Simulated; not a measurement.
Runs of the program on Ag. Symmetry: R-3m, No. 166, trigonal system. Conventional cell: a = 2.946 Å, b = 2.946 Å, c = 21.614 Å, α = 90.00°, β = 90.00°, γ = 120.00°. Ag (site symmetry 3m) is surrounded by 12 Ag at 2.94 to 2.95 Å. Around Ag (site symmetry -3m) lie 12 Ag at 2.94 to 2.95 Å. This isn't the form of Ag at room conditions, which is fcc.

```csv
task,level,cutoff (eV),basis error allowed,pressure (GPa)
band structure,LDA,214,0.002 eV/atom,-11.5
band structure,PBEsol,214,0.002 eV/atom,-7.2
band structure,r2SCAN,214,0.002 eV/atom,(a)
single point,PBEsol,231,0.001 eV/atom,-7.2
```

Alike in all rows: potentials or basis all-electron LAPW, scalar-relativistic; no spin polarisation; cell as given; k mesh 10 × 10 × 10; smearing fermi-dirac 0.05 eV.

Problem. Estimate the missing entries.

Solution. (a) -3.6.

Not every run made on this cell is shown here.

Cost: 4 timed runs behind this (inputs of 3 atoms) took 8.2 to 33 s of wall time each, on 2 threads of AMD EPYC 9R45 (Zen 5) or Arm Neoverse V1. The hosts were shared with other jobs. The program was a development build.
